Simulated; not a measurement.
**A small test of functionals: band gaps of Cs2AgBiBr6, Cs2TiBr6, Cs3Bi2Br9, BiTeBr**

Measured band gaps (eV) to be reproduced:
- Cs2AgBiBr6 (Fm-3m): 2.1 eV (indirect gap from Tauc plot of optical absorption, Ag:Bi = 1.20:1 in precursor; UV-visible absorption, Tauc plot; Tauc extrapolation of indirect absorption edge; crystal grown with Ag excess; measurement temperature not stated, presumably room temperature; “Highly ordered lead-free double perovskite halides by design”, 2020, arxiv:2006.15818)
- Cs2TiBr6 (vacancy-ordered double perovskite): 1.81 eV (optical gap from Tauc plot; optical absorption, Tauc plot; powder; Tauc-plot optical gap of powder; “Enhancing Stability of Microwave‐Synthesized Cs2SnxTi1‐xBr6 Perovskite by Cation Mixing”, 2024, pmc:12051252)
- Cs3Bi2Br9 (P-3m1): 2.6 eV (direct gap from Tauc plot; UV-vis diffuse reflectance, Tauc plot; powder; Tauc extrapolation assuming a direct gap; absorption edge of Cs3Bi2Br9 is strongly excitonic, so not necessarily the quasiparticle gap; “Cs3Bi2Br9/g-C3N4 Direct Z-Scheme Heterojunction for Enhanced Photocatalytic Reduction of CO2 to CO”, 2023, pmc:10601477)
- BiTeBr (P3m1): 0.6 eV (minimum gap from optical studies; optical spectroscopy; literature value from cited optical studies; n-type material, sample and temperature not given; quoted in “Strongly spin-orbit coupled two-dimensional electron gas emerging near the surface of polar semiconductors”, 2012, arxiv:1212.1552)

4 solids were computed with an electronic-structure code, on cells relaxed with r2SCAN or r2SCAN+rVV10, without spin polarisation, hybrids on coarser meshes. Calculated gaps are the least gap on the relaxed cell, static and at 0 K; measured ones hold zero-point and thermal shifts (optical ones also the exciton binding). No level includes spin-orbit coupling. One measured value is taken for each solid; reports scatter. For each solid the report nearest the middle of those found is taken. Spin-orbit coupling matters for Cs2AgBiBr6, Cs3Bi2Br9, BiTeBr. Reports on nanostructured, strained or doped samples and emission or transport gaps aren't used.

```json
{"solid": "Cs2AgBiBr6 (Fm-3m)", "r2SCAN": "1.67", "HSE06": "2.15", "PBE0": "2.82", "measured": "2.1"}
{"solid": "Cs2TiBr6 (vacancy-ordered double perovskite)", "r2SCAN": "1.85", "HSE06": "2.76", "PBE0": "3.50", "measured": "1.81"}
{"solid": "Cs3Bi2Br9 (P-3m1)", "r2SCAN": "2.88", "HSE06": "3.23", "PBE0": "3.88", "measured": "2.6"}
{"solid": "BiTeBr (P3m1)", "r2SCAN": "1.45", "HSE06": "1.70", "PBE0": "2.28", "measured": "0.6"}
```

Mean signed and mean absolute error: r2SCAN +0.19 and 0.40 eV; HSE06 +0.68 and 0.68 eV; PBE0 +1.34 and 1.34 eV. Of the levels run on all these solids r2SCAN comes closest and PBE0 is farthest; the set is small. The largest miss of r2SCAN is BiTeBr (P3m1) (+0.85 eV).

Spin-orbit coupling is left out; in compounds of Pb, Bi, Tl or Hg it can lower a gap by up to about 1 eV, split its edges or invert the bands.

The meshes of the hybrids are coarse, so their gaps aren't converged to the digits shown.

Timing: 26 timed runs behind this (inputs of 3 to 14 atoms) took 7.5 s to 2.1 min of wall time each (median 28 s), on 2 to 4 threads of AMD EPYC 7R13 (Zen 3) or Arm Neoverse V1, plus one NVIDIA H100 GPU for 10 of the runs. Among them: r2SCAN single point (4 runs, 3 to 14 atoms), 7.5 to 18 s each on 2 to 4 threads, plus one NVIDIA H100 GPU for one of the runs; PBE relaxation (3 runs, 9 to 14 atoms), 16 to 27 s each on 2 to 4 threads, plus one NVIDIA H100 GPU for one of the runs; r2SCAN+rVV10 relaxation (3 atoms), 54 s on 2 threads; HSE06 single point (4 runs, 3 to 14 atoms), 63 s to 2 min each on 2 to 4 threads, plus one NVIDIA H100 GPU for 3 of the runs. Each time covers all that its run computed. The hosts were shared, so the times are rough. The program was a development build.
